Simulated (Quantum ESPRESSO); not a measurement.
# NaBi in Quantum ESPRESSO: convergence with k mesh

Input of the first run (k mesh 1 × 1 × 1); the others differ in this setting and in those tied to it:

Contents of pw.in:

```
&CONTROL
  calculation = 'scf'
  prefix = 'pwscf'
  outdir = './tmp'
  pseudo_dir = './pseudo'
  tprnfor = .true.
  tstress = .true.
  disk_io = 'nowf'
/
&SYSTEM
  ibrav = 0
  nat = 2
  ntyp = 2
  ecutwfc = 55
  ecutrho = 440
  nbnd = 19
  occupations = 'smearing'
  smearing = 'fd'
  degauss = 0.00999582
/
&ELECTRONS
  conv_thr = 4d-10
  electron_maxstep = 120
  mixing_beta = 0.5
/
ATOMIC_SPECIES
Bi   208.9804 Bi_pbe_v1.uspp.F.UPF
Na    22.9898 na_pbe_v1.5.uspp.F.UPF
CELL_PARAMETERS angstrom
   3.4052036200    0.0000000000    0.0000000000
   0.0000000000    3.4052036200    0.0000000000
   0.0000000000    0.0000000000    4.8671386200
ATOMIC_POSITIONS crystal
Bi     0.0660510000    0.0226760000   -0.0055960000
Na     0.5178500000    0.4996170000    0.4978580000
K_POINTS automatic
1 1 1 0 0 0
```

Potentials or basis: SSSP 1.3 efficiency PBE.

Command:

```sh
$ OMP_NUM_THREADS=1 pw.x -in pw.in > pw.out
```

The cell isn't the ideal one: atoms moved at random, drawn with an rms of 0.15 Å.

The cell comes from a database or a generator and needn't be the stable form of this composition.

Hardware: 1 thread of Arm Neoverse V2 (shared host).

Question: The values tried are 1 × 1 × 1, 2 × 2 × 2, 3 × 3 × 2, 4 × 4 × 3, 5 × 5 × 4, 6 × 6 × 4, 7 × 7 × 5, 8 × 8 × 6, 10 × 10 × 7, loosest first. From which on does the largest force stay within 0.005 eV/Å of the tightest run that finished?

Answer: From 7 × 7 × 5 on.

```csv
k mesh,"energy less the tightest run, at zero smearing (meV/atom)",pressure (GPa),largest force (eV/Å),SCF cycles,CPU time (s),peak memory (GiB)
1 × 1 × 1,2483.48,7.32,0.139,15,12,0.23
2 × 2 × 2,-390.50,-1.75,0.134,10,12,0.24
3 × 3 × 2,-71.81,1.50,0.173,9,12,0.24
4 × 4 × 3,138.04,2.28,0.158,9,19,0.25
5 × 5 × 4,89.88,1.78,0.148,9,30,0.27
6 × 6 × 4,-0.97,1.08,0.146,9,40,0.29
7 × 7 × 5,-22.71,0.98,0.154,9,60,0.32
8 × 8 × 6,-6.23,1.00,0.153,9,93,0.38
10 × 10 × 7,0.00,1.18,0.153,9,160,0.5
```

Not settled before the last step: the energy (to 1 meV/atom), the pressure (to 0.1 GPa). Meshes of other sizes hit other points, so gaps and Fermi surfaces needn't settle smoothly. The tightest run that finished is the yardstick and may itself not be fully converged.

Caveat, for the tightest run too: spin-orbit coupling is left out, which moves the levels of the heavy elements.

The version of Quantum ESPRESSO was 7.5.
